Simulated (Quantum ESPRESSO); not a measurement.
CdAs2:

```
Cd As
1.0
    -4.01906    4.01906    2.36282
     4.01906   -4.01906    2.36282
     4.01906    4.01906   -2.36282
Cd As
2 4
Direct
  0.00000 0.00000 0.00000
  0.75000 0.25000 0.50000
  0.43671 0.62500 0.31171
  0.87500 0.68671 0.31171
  0.31329 0.12500 0.68829
  0.37500 0.56329 0.68829
```

The cell is a database's computed one.

Base run:

* Program: Quantum ESPRESSO 7.5
* Functional: LDA
* Potentials or basis: GBRV 1.5 LDA
* Cutoff: 612 eV
* Density cutoff: 4898 eV
* k mesh: 7 × 7 × 7
* Occupations: fermi-dirac, width 0.05 eV
* Spin: no spin polarisation

Its results: band gap on the k mesh 0.15 eV, indirect (least direct gap 0.95 eV); pressure -2.6 GPa; largest force 0.073 eV/Å.

Question: The run is repeated on the same cell with these changes: functional from LDA to PBEsol; potentials or basis from GBRV 1.5 LDA to GBRV 1.5 PBEsol. What comes out?

Answer: Band gap on the k mesh 0.22 eV, indirect (least direct gap 1.03 eV); pressure -0.9 GPa; largest force 0.160 eV/Å.

Caveats: some levels on the path didn't converge.

A k mesh can miss the band edges.

Wall time of the runs with 6 atoms in the input: PBEsol band structure, 7 min; LDA band structure, 7.5 min. They ran on 2 MPI ranks of Intel Xeon Platinum 8375C (Ice Lake). Each time covers all that its run computed. The hosts were shared, so the times are rough.
